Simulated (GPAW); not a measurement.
The system is ZrTiN2.

```xyz
4
Lattice="3.1587 0.0000 0.0000 0.0000 3.1587 0.0000 0.0000 0.0000 4.4597" Properties=species:S:1:pos:R:3 pbc="T T T"
Zr    0.0000    0.0000    0.0000
Ti    1.5794    1.5794    2.2298
N     1.5794    1.5794    0.0000
N     0.0000    0.0000    2.2298
```

The cell comes from a database or a generator and needn't be the stable form of this composition.

Base run:

- Program: GPAW 26.7.0
- Functional: PBEsol
- Potentials or basis: PAW data sets generated in the run's folder for this functional
- Cutoff: 800 eV
- Basis: pw
- k mesh: 7 × 7 × 5
- Occupations: fermi-dirac, width 0.05 eV
- Spin: no spin polarisation
- Hubbard terms: Ti d U = 3 eV

Its results: pressure -9.5 GPa.

**Question.** After a change of settings the same cell gave: pressure -5.8 GPa. Which change was it?
A. hubbard terms from Ti d U = 3 eV to Ti d U = 4 eV
B. k mesh from 7 × 7 × 5 to 8 × 8 × 6; hubbard terms from Ti d U = 3 eV to none
C. hubbard terms from Ti d U = 3 eV to Ti d U = 8 eV
D. hubbard terms from Ti d U = 3 eV to none; band points from 80 to 100

**Answer.** C.

Caveats: U without spin polarisation on a metal has little footing.

Not every run made on this cell is shown here.

Wall-clock times with 4 atoms in the input: PBEsol single point, 66 s on one thread of Intel Xeon Platinum 8559C (Emerald Rapids); PBEsol+U band structure (6 runs), 1.9 to 2.6 min each on one thread of Arm Neoverse V2; PBEsol band structure, 2.6 min on one thread of Arm Neoverse V1. This isn't a like-for-like benchmark. The hosts were shared with other jobs.
